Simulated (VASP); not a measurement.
# RuN (F-43m) in VASP: a series of runs

The runs below take RuN through single point, with PBEsol.

All numbers are computed with VASP 6.6.1; they aren't measurements. Logs are shortened: lines on timing, memory, paths and dates and some standing lists are left out, and cuts for length are marked.

## 1. The structure

It takes space group F-43m (No. 216, cubic). The conventional cell has a = 4.564 Å, b = 4.564 Å, c = 4.564 Å, α = 90.00°, β = 90.00°, γ = 90.00°. Ru (site symmetry -43m) is surrounded by 4 N at 1.98 Å. N (site symmetry -43m) has 4 Ru at 1.98 Å as nearest neighbours.

The cell comes from a database or a generator and needn't be the stable form of this composition.

## 2. Single point, PBEsol

Input file INCAR:

```
SYSTEM = RuN
ALGO     = Fast           ! electronic algorithm
EDIFF    = 1E-6           ! SCF threshold, eV
ENCUT    = 520            ! plane-wave cutoff, eV
GGA      = PS             ! functional
ISIF     = 2              ! what is computed and relaxed
ISMEAR   = 0              ! smearing method
LASPH    = .TRUE.         ! aspherical terms in the spheres
LCHARG   = .TRUE.         ! write CHGCAR
LELF     = .TRUE.         ! ELF
LREAL    = .FALSE.        ! projectors in reciprocal space
LVHAR    = .TRUE.       
LWAVE    = .FALSE.        ! write WAVECAR
NBANDS   = 16             ! bands
NELM     = 60             ! most SCF steps
PREC     = Accurate       ! precision mode
SIGMA    = 0.1            ! smearing width, eV
```

Input file KPOINTS:

```
k-points
0
G
  8 8 8
  0 0 0
```

Input file POSCAR:

```
RuN
1.0
    0.0000000000      2.2821400000      2.2821400000
    2.2821400000      0.0000000000      2.2821400000
    2.2821400000      2.2821400000      0.0000000000
Ru N
1 1
Direct
    0.0000000000      0.0000000000      0.0000000000
    0.7500000000      0.7500000000      0.7500000000
```

Potentials or basis: VASP PAW PBE potentials, release 64 (Ru_pv, N).

The run is started by

```
> cat potpaw_PBE.64/Ru_pv/POTCAR potpaw_PBE.64/N/POTCAR > POTCAR
> mpirun -np 1 vasp_std > vasp.out
```

OUTCAR:

```text
SYSTEM = RuN
   EDIFF = 1E-6
   ENCUT = 520
   GGA = PS
   ISIF = 2
   ISMEAR = 0
   LASPH = .TRUE.
   LREAL = .FALSE.
   NELM = 60
   PREC = Accurate

 ion  position               nearest neighbor table
   1  0.000  0.000  0.000-   2 1.98   2 1.98   2 1.98   2 1.98
   2  0.750  0.750  0.750-   1 1.98   1 1.98   1 1.98   1 1.98

  LATTYP: Found a face centered cubic cell.
 ALAT       =     4.5642800000

  Lattice vectors:

 A1 = (   0.0000000000,   2.2821400000,   2.2821400000)
 A2 = (   2.2821400000,   0.0000000000,   2.2821400000)
 A3 = (   2.2821400000,   2.2821400000,   0.0000000000)

Analysis of symmetry for initial positions (statically):
=====================================================================
 Subroutine PRICEL returns:
 Original cell was already a primitive cell.

 Routine SETGRP: Setting up the symmetry group for a
 face centered cubic supercell.

 Subroutine GETGRP returns: Found 24 space group operations
 (whereof 24 operations were pure point group operations)
 out of a pool of 48 trial point group operations.

The static configuration has the point symmetry T_d .

Analysis of symmetry for dynamics (positions and initial velocities):
=====================================================================
 Subroutine PRICEL returns:
 Original cell was already a primitive cell.

 Routine SETGRP: Setting up the symmetry group for a
 face centered cubic supercell.

 Subroutine GETGRP returns: Found 24 space group operations
 (whereof 24 operations were pure point group operations)
 out of a pool of 48 trial point group operations.

The dynamic configuration has the point symmetry T_d .

 Subroutine INISYM returns: Found 24 space group operations
 (whereof 24 operations are pure point group operations),
 and found     1 'primitive' translations

----------------------------------------------------------------------------------------

                                     Primitive cell

  volume of cell :      23.7715

  direct lattice vectors                    reciprocal lattice vectors
     0.000000000  2.282140000  2.282140000    -0.219092606  0.219092606  0.219092606
     2.282140000  0.000000000  2.282140000     0.219092606 -0.219092606  0.219092606
     2.282140000  2.282140000  0.000000000     0.219092606  0.219092606 -0.219092606

  length of vectors
     3.227433339  3.227433339  3.227433339     0.379479525  0.379479525  0.379479525

  position of ions in fractional coordinates (direct lattice)
     0.000000000  0.000000000  0.000000000
     0.750000000  0.750000000  0.750000000

  ion indices of the primitive-cell ions
   primitive index   ion index
                 1           1
                 2           2

----------------------------------------------------------------------------------------

 KPOINTS: k-points

Automatic generation of k-mesh.
 Grid dimensions read from file:
 generate k-points for:    8    8    8

 Generating k-lattice:

  Cartesian coordinates                     Fractional coordinates (reciprocal lattice)
    -0.027386576  0.027386576  0.027386576     0.125000000  0.000000000  0.000000000
     0.027386576 -0.027386576  0.027386576     0.000000000  0.125000000  0.000000000
     0.027386576  0.027386576 -0.027386576     0.000000000  0.000000000  0.125000000

  Length of vectors
     0.047434941  0.047434941  0.047434941

  Shift w.r.t. Gamma in fractional coordinates (k-lattice)
     0.000000000  0.000000000  0.000000000

 Subroutine IBZKPT returns following result:
 ===========================================

 Found     29 irreducible k-points:

 Following reciprocal coordinates:
            Coordinates               Weight
  0.000000  0.000000  0.000000      1.000000
  0.125000  0.000000  0.000000      8.000000
  0.250000  0.000000  0.000000      8.000000
  0.375000  0.000000  0.000000      8.000000
  0.500000  0.000000  0.000000      4.000000
  0.125000  0.125000  0.000000      6.000000
[... 16 lines left out ...]
  0.500000  0.250000  0.125000     48.000000
 -0.375000  0.250000  0.125000     24.000000
 [... further k-points ...]
   k-points           NKPTS =     29   k-points in BZ     NKDIM =     29   number of bands    NBANDS=     16
   number of dos      NEDOS =    301   number of ions     NIONS =      2
   total plane-waves  NPLWV =  13824
   dimension x,y,z NGX =    24 NGY =   24 NGZ =   24
   dimension x,y,z NGXF=    48 NGYF=   48 NGZF=   48
   ions per type =               1   1
   NGX,Y,Z   is equivalent  to a cutoff of  12.36, 12.36, 12.36 a.u.
   NGXF,Y,Z  is equivalent  to a cutoff of  24.72, 24.72, 24.72 a.u.
 SYSTEM =  RuN
   PREC   = accura    normal or accurate (medium, high low for compatibility)
   ISTART =      0    job   : 0-new  1-cont  2-samecut
   ICHARG =      2    charge: 1-file 2-atom 10-const
   ISPIN  =      1    spin polarized calculation?
   LNONCOLLINEAR =      F non collinear calculations
   LSORBIT =      F    spin-orbit coupling
   LASPH  =      T    aspherical Exc in radial PAW
   ENCUT  =  520.0 eV  38.22 Ry    6.18 a.u.   6.00  6.00  6.00*2*pi/ulx,y,z
   NELM   =     60;   NELMIN=  2; NELMDL= -5     # of ELM steps
   EDIFF  = 0.1E-05   stopping-criterion for ELM
   LREAL  =      F    real-space projection
[... 7 lines left out ...]
   TEBEG  =    0.0;   TEEND  =   0.0 temperature during run
   PSTRESS=    0.0 pullay stress
   NELECT =      19.0000    total number of electrons
   NUPDOWN=      -1.0000    fix difference up-down
   EMIN   =  10.00;   EMAX   =-10.00  energy-range for DOS
   EFERMI =   0.00;   METHOD = LEGACY
   ISMEAR =     0;   SIGMA  =   0.10  broadening in eV -4-tet -1-fermi 0-gaus
   EFERMI_NEDOS =   21; number of points for ismear=-14 and -15
   IALGO  =     68    algorithm
   IMIX   =      4    mixing-type and parameters
     AMIX     =   0.40;   BMIX     =  1.00
     AMIX_MAG =   1.60;   BMIX_MAG =  1.00
  volume/ion in A,a.u.               =      11.89        80.21
  Fermi-wavevector in a.u.,A,eV,Ry     =   1.519289  2.871040 31.405502  2.308239
  Thomas-Fermi vector in A             =   2.628295
   LORBIT       =      0    0 simple, 1 ext, 2 COOP (PROOUT), +10 PAW based schemes
   GGA     = PS    functional components
   LHFCALC =     F    Hartree Fock is set to
   AEXX    =    0.0000 exact exchange contribution
   IVDW    =     0    specifies the selected vdW correction
   LEPSILON=     F    determine dielectric tensor
   LRPA    =     F    only Hartree local field effects (RPA)
 non-spin polarized calculation
 RMM-DIIS sequential band-by-band and
 Gauss-broadening in eV      SIGMA  =   0.10
  energy-cutoff  :      520.00
  volume of cell :       23.77
 maximum number of plane-waves:       652
   NGX = 13   NGY = 13   NGZ = 13

 number of electron      19.0000002 magnetization

 Free energy of the ion-electron system (eV)
  ---------------------------------------------------
  ext. energy  EPLUGINS =         0.00000000
  ---------------------------------------------------
  free energy    TOTEN  =       -18.40979878 eV

  energy without entropy =      -18.40014153  energy(sigma->0) =      -18.40497016

 E-fermi :   9.0064     XC(G=0): -12.6354

 val. band max:        8.9569975864   @ k =   0.5000   0.2500   0.1250
 cond. band min:       9.0116380929   @ k =  -0.3750   0.2500   0.0000
 fundamental gap:      0.0546405065
 Fermi energy:         9.0063709674

 k-point     1 :       0.0000    0.0000    0.0000
  band No.  band energies     occupation
      1     -34.0974      2.00000
      2     -34.0974      2.00000
      3     -34.0974      2.00000
      4      -7.6604      2.00000
      5       2.0812      2.00000
      6       2.0812      2.00000
[... 8 lines left out ...]
     15      23.6331      0.00000
     16      23.6331      0.00000

 k-point     2 :       0.1250    0.0000    0.0000
  band No.  band energies     occupation
      1     -34.1285      2.00000
      2     -34.1019      2.00000
      3     -34.1019      2.00000
      4      -7.5041      2.00000
      5       1.9617      2.00000
      6       2.2023      2.00000
[... 8 lines left out ...]
     15      21.6894      0.00000
     16      23.8812      0.00000

 k-point     3 :       0.2500    0.0000    0.0000
  band No.  band energies     occupation
      1     -34.2029      2.00000
      2     -34.1128      2.00000
      3     -34.1128      2.00000
      4      -7.1423      2.00000
      5       1.9209      2.00000
      6       2.4676      2.00000
[... 8 lines left out ...]
     15      19.4467      0.00000
     16      24.3912      0.00000

 k-point     4 :       0.3750    0.0000    0.0000
  band No.  band energies     occupation
      1     -34.2763      2.00000
      2     -34.1237      2.00000
      3     -34.1237      2.00000
      4      -6.8124      2.00000
      5       2.2998      2.00000
      6       2.6746      2.00000
[... 8 lines left out ...]
     15      19.4424      0.00000
     16      24.6290      0.00000

 k-point     5 :       0.5000    0.0000    0.0000
  band No.  band energies     occupation
      1     -34.3065      2.00000
      2     -34.1282      2.00000
      3     -34.1282      2.00000
      4      -6.6884      2.00000
      5       2.6577      2.00000
      6       2.7378      2.00000
[... 8 lines left out ...]
     15      19.4422      0.00000
     16      24.6438      0.00000

 k-point     6 :       0.1250    0.1250    0.0000
  band No.  band energies     occupation
      1     -34.1284      2.00000
      2     -34.1086      2.00000
      3     -34.1086      2.00000
      4      -7.4522      2.00000
      5       1.8126      2.00000
      6       2.3085      2.00000
[... 8 lines left out ...]
     15      22.5534      0.00000
     16      23.2116      0.00000
[... 267 lines left out ...]
 k-point    21 :       0.5000    0.5000    0.0000
  band No.  band energies     occupation
      1     -34.3024      2.00000
      2     -34.1739      2.00000
      3     -34.1739      2.00000
      4      -6.3847      2.00000
      5       1.2702      2.00000
      6       4.3595      2.00000
[... 8 lines left out ...]
     15      20.4906      0.00000
     16      22.7758      0.00000

 k-point    22 :       0.3750    0.2500    0.1250
  band No.  band energies     occupation
      1     -34.2236      2.00000
      2     -34.1501      2.00000
      3     -34.1261      2.00000
      4      -6.8812      2.00000
      5       1.7241      2.00000
      6       2.7950      2.00000
[... 8 lines left out ...]
     15      19.9680      0.00000
     16      21.9943      0.00000

 k-point    23 :       0.5000    0.2500    0.1250
  band No.  band energies     occupation
      1     -34.2642      2.00000
      2     -34.1734      2.00000
      3     -34.1385      2.00000
      4      -6.6259      2.00000
      5       2.1421      2.00000
      6       2.8389      2.00000
[... 8 lines left out ...]
     15      19.4425      0.00000
     16      22.0852      0.00000

 k-point    24 :      -0.3750    0.2500    0.1250
  band No.  band energies     occupation
      1     -34.2815      2.00000
      2     -34.1810      2.00000
      3     -34.1450      2.00000
      4      -6.5288      2.00000
      5       2.4127      2.00000
      6       2.8908      2.00000
[... 8 lines left out ...]
     15      19.4415      0.00000
     16      22.3284      0.00000

 [... further k-points ...]
[... 5 lines left out ...]
  --------------------------------------------------------------------------------------
  -------------------------------------------------------------------------------------
  Total       -1.6914808     -1.6914808     -1.6914808      0.0000000     -0.0000000      0.0000000
  in kB     -114.0041907   -114.0041907   -114.0041907      0.0000000     -0.0000000      0.0000000
  external PRESSURE =    -114.0041907 kB  Pullay stress =       0.0000000 kB

 VOLUME and BASIS-vectors are now :
 -----------------------------------------------------------------------------
  energy-cutoff  :      520.00
  volume of cell :       23.77
      direct lattice vectors                 reciprocal lattice vectors
     0.000000000  2.282140000  2.282140000    -0.219092606  0.219092606  0.219092606
     2.282140000  0.000000000  2.282140000     0.219092606 -0.219092606  0.219092606
     2.282140000  2.282140000  0.000000000     0.219092606  0.219092606 -0.219092606

 POSITION                                       TOTAL-FORCE (eV/Angst)
 -----------------------------------------------------------------------------------
      0.00000      0.00000      0.00000         0.000000      0.000000      0.000000
      3.42321      3.42321      3.42321        -0.000000     -0.000000     -0.000000
 -----------------------------------------------------------------------------------
    total drift:                                0.000001      0.000001      0.000001

  FREE ENERGIE OF THE ION-ELECTRON SYSTEM (eV)
  ---------------------------------------------------
  free  energy   TOTEN  =       -18.4097987845 eV

  energy  without entropy=      -18.4001415259  energy(sigma->0) =      -18.40497016
```

Wall time 4.3 s (1 thread of Intel Xeon 6975P-C (Granite Rapids), shared host); peak memory 0.14 GiB.

Results:

| Property | Result |
| --- | --- |
| Free energy | -18.4098 eV |
| Pressure | -11.4 GPa |
| Band gap on the k mesh | none (metal or under the smearing width) |

Caveat: the PAW data sets were made with another functional, which shifts forces and pressure a little.

## 3. Single point, PBEsol

Input file INCAR:

```
PREC = Accurate
ENCUT = 520
EDIFF = 1E-6
ISMEAR = 0
SIGMA = 0.1
LREAL = False
LASPH = True
NELM = 100
ALGO = Fast
ISIF = 2
LWAVE = False
LCHARG = False
GGA = PS
NBANDS = 16
```

Input file KPOINTS:

```
Automatic mesh
0
Gamma
  8 8 8
```

POSCAR is that of step 2.

Potentials or basis: VASP PAW PBE potentials, release 64 (Ru_pv, N).

The run is started by

```
> cat potpaw_PBE.64/Ru_pv/POTCAR potpaw_PBE.64/N/POTCAR > POTCAR
> mpirun -np 1 vasp_std > vasp.out
```

It took 4.2 s on 1 thread of Intel Xeon 6975P-C (Granite Rapids), shared host; peak memory 0.14 GiB.

The run converged. Its results:

```
Free energy            : -18.4098 eV
Pressure               : -11.4 GPa
Band gap on the k mesh : none (metal or under the smearing width)
```

Levels at points of the mesh, in eV from the Fermi level:
```tsv
k point	band 6	band 7	band 8	band 9	band 10	band 11	band 12	band 13
(0.00, 0.00, 0.00)	-6.93	-6.93	-1.59	-1.59	1.24	4.36	4.36	4.36
(0.50, 0.00, 0.00)	-6.27	-6.27	-1.10	-1.10	-0.74	2.59	2.59	6.30
(0.50, 0.50, 0.00)	-4.65	-4.65	-2.72	-0.61	0.27	0.66	0.66	8.83
```

Caveat: the PAW data sets were made with another functional, which shifts forces and pressure a little.

## 4. Single point, PBEsol

Input file INCAR:

```
SYSTEM = RuN
PREC     = Accurate       ! precision mode
ENCUT    = 520            ! plane-wave cutoff, eV
EDIFF    = 1E-7           ! SCF threshold, eV
ISMEAR   = 0              ! smearing method
SIGMA    = 0.1            ! smearing width, eV
LREAL    = .False.        ! projectors in reciprocal space
LASPH    = .True.         ! aspherical terms in the spheres
NELM     = 60             ! most SCF steps
ALGO     = Normal         ! electronic algorithm
ISIF     = 2              ! what is computed and relaxed
LWAVE    = .False.        ! write WAVECAR
LCHARG   = .False.        ! write CHGCAR
GGA      = PS             ! functional
NBANDS   = 16             ! bands
```

Input file KPOINTS:

```
regular mesh
0
Gamma
  8 8 8
  0 0 0
```

POSCAR is that of step 3.

The run is started by

```
> cat potpaw_PBE.64/Ru_pv/POTCAR potpaw_PBE.64/N/POTCAR > POTCAR
> mpirun -np 1 vasp_std > vasp.out
```

Wall time 3.8 s (1 thread of Intel Xeon 6975P-C (Granite Rapids), shared host); peak memory 0.14 GiB.

Results (log left out):

- Free energy: -18.4098 eV
- Pressure: -11.4 GPa
- Band gap on the k mesh: none (metal or under the smearing width)

Levels at points of the mesh, in eV from the Fermi level:
| k point | band 6 | band 7 | band 8 | band 9 | band 10 | band 11 | band 12 | band 13 |
| --- | --- | --- | --- | --- | --- | --- | --- | --- |
| (0.00, 0.00, 0.00) | -6.93 | -6.93 | -1.59 | -1.59 | 1.24 | 4.36 | 4.36 | 4.36 |
| (0.50, 0.00, 0.00) | -6.27 | -6.27 | -1.10 | -1.10 | -0.74 | 2.59 | 2.59 | 6.30 |
| (0.50, 0.50, 0.00) | -4.65 | -4.65 | -2.72 | -0.61 | 0.27 | 0.66 | 0.66 | 8.83 |

Caveat: the PAW data sets were made with another functional, which shifts forces and pressure a little.
